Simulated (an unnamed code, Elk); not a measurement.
# Ag: Fourier components of the all-electron density

```
CELL_PARAMETERS angstrom
2.88620 0.00000 0.00000
-1.44310 2.49952 0.00000
0.00000 0.00000 10.00000
ATOMIC_POSITIONS crystal
Ag 0.33333 0.66667 0.25000
Ag 0.66667 0.33333 0.75000
Ag 0.00000 0.00000 0.00000
Ag 0.00000 0.00000 0.50000
```

Atoms are numbered in the order listed.

The cell comes from COD entry 1509194, which wasn't checked; take it as a given geometry.

All numbers below come from DFT, PBE, all-electron APW+lo, Dirac cores, scalar-relativistic bands (Elk 11.2.3 with local patches).

The runs use a Γ-centred 13×13×4 k mesh, Fermi–Dirac smearing of 0.0544 eV, R·Kmax = 8 on the mean sphere radius, lmax = 10, no spin polarisation; the unnamed code's LAPW agrees with Elk's plain run of this crystal in finding no gap (where the two part, Elk's levels and gaps are left out).

|F| is in electrons for the cell listed above (4 atoms), for atoms at rest (no thermal factor, no anomalous dispersion); h k l refer to that cell's reciprocal vectors, one member of each set of equal d and |F|.

```csv
h k l,count,d (Å),sin θ/λ (1/Å),F modulus (e)
0 0 1,2,10.0000,0.050,?
0 0 2,2,5.0000,0.100,?
0 0 3,2,3.3333,0.150,0.00
0 0 4,2,2.5000,0.200,151.76
0 1 0,6,2.4995,0.200,37.94
1 -1 -1,12,2.4249,0.206,65.07
0 1 2,12,2.2357,0.224,109.61
0 0 5,2,2.0000,0.250,0.00
0 1 3,12,1.9998,0.250,60.67
1 -1 -4,12,1.7676,0.283,?
0 0 6,2,1.6667,0.300,0.00
0 1 5,12,1.5616,0.320,54.28
```

(1) Fill in the row 1 -1 -4.

(2) Fill in the row 0 0 2.

(3) Fill in the row 0 0 1.

(4) What is F(000)?

Answers

(1) |F| = 33.24 e.

(2) |F| = 0.00 e.

(3) |F| = 0.00 e.

(4) The number of electrons in the cell, 188.

Wall times with 4 atoms in the input: unnamed code, 1.9 min on one thread (processor not recorded). Each time covers all that its run computed. Some hosts were shared, so the times are rough. The unnamed code was a development build.
